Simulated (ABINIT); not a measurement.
## NaTiO2 in ABINIT: the effect of potentials

The system is NaTiO2.

```xyz
4
Lattice="1.5066 0.8698 5.3990 -1.5066 0.8698 5.3990 0.0000 -1.7397 5.3990" Properties=species:S:1:pos:R:3 pbc="T T T"
Ti    0.0000    0.0000    8.0986
Na    0.0000    0.0000    0.0000
O     0.0000    0.0000    3.8257
O     0.0000    0.0000   12.3714
```

The cell comes from a database or a generator and needn't be the stable form of this composition.

Alike in all runs:

* Program: ABINIT 10.8.3 (patched build)
* Task: single point
* Functional: PBE
* k mesh: 10 × 10 × 10
* Occupations: fermi-dirac, width 0.05 eV
* Spin: no spin polarisation

```tsv
potentials	cutoff	pressure (GPa)	largest force (eV/Å)
PseudoDojo NC SR PBE v0.4.1 standard	1197 eV	1.6	0.16
PseudoDojo NC SR PBE v0.4 stringent	1252 eV	1.7	0.17
PseudoDojo NC SR PBE v0.5 standard	1197 eV	1.6	0.16
PseudoDojo NC SR PBE v0.5 stringent	1252 eV	1.7	0.17
SG15 NC PBE v1.2	1143 eV	?	?
```

Problem. What does the run with potentials SG15 NC PBE v1.2 give?

Solution. Pressure 2.0 GPa; largest force 0.20 eV/Å.

Caveats: an odd number of electrons without spin polarisation forces a metal; a magnetic or distorted state may lie lower.

Timing: 5 timed runs behind this (PBE single point; inputs of 4 atoms) took 12 to 20 min of wall time each (median 14 min), on one thread of Arm Neoverse V2. Launch command: `abinit run.abi > log 2>&1`. The hosts were shared, so the times are rough.
